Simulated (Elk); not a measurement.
CsBr under changes of volume

One of the cells (40.468 Å³/atom); the others are scaled copies at fixed shape and fractional positions:

```
CELL_PARAMETERS angstrom
4.32562 0.00000 0.00000
0.00000 4.32562 0.00000
0.00000 0.00000 4.32562
ATOMIC_POSITIONS crystal
Cs 0.00000 0.00000 0.00000
Br 0.50000 0.50000 0.50000
```

The cell comes from a database or a generator and needn't be the stable form of this composition.

* Program: Elk 11.2.3 (patched build)
* Functional: LDA
* Potentials or basis: APW+lo converged
* rgkmax: 10
* k mesh: 6 × 6 × 6
* Occupations: fermi-dirac, width 0.05 eV
* Spin: no spin polarisation

| volume (Å³/atom) | energy over the lowest point (meV/atom) | gap on the mesh (eV) |
| --- | --- | --- |
| 38.040 | 0.00 | 4.26 |
| 38.850 | 6.93 | 4.18 |
| 39.659 | 15.22 | 4.11 |
| 40.468 | 24.67 | 4.03 |
| 41.278 | 35.10 | 3.95 |
| 42.087 | 46.39 | 3.88 |
| 42.896 | ? | ? |

Q: What does the run at 42.896 Å³/atom give?

A: Energy over the lowest point 58.37 meV/atom; gap on the mesh 3.81 eV.

Worked out: A Birch-Murnaghan fit of order 3 (a polynomial in V^(-2/3)) to the other rows has no minimum within the range. It gives 58.38 meV/atom at 42.896 Å³/atom, against the run's 58.37. A straight line through the other rows of the gap, of slope -3.77 eV per unit of ln V, extrapolates to 3.81 eV, against the run's 3.81.

Energies are extrapolated to zero smearing.

Caveats: spin-orbit coupling is left out, which moves the levels of the heavy elements.

Run times: 7 timed runs behind this (LDA equation of state; inputs of 2 atoms) needed 26 to 32 s of wall time each (median 30 s), on 4 threads of Arm Neoverse V1. Launch command: `OMP_NUM_THREADS=4 elk`. The hosts were shared with other jobs.
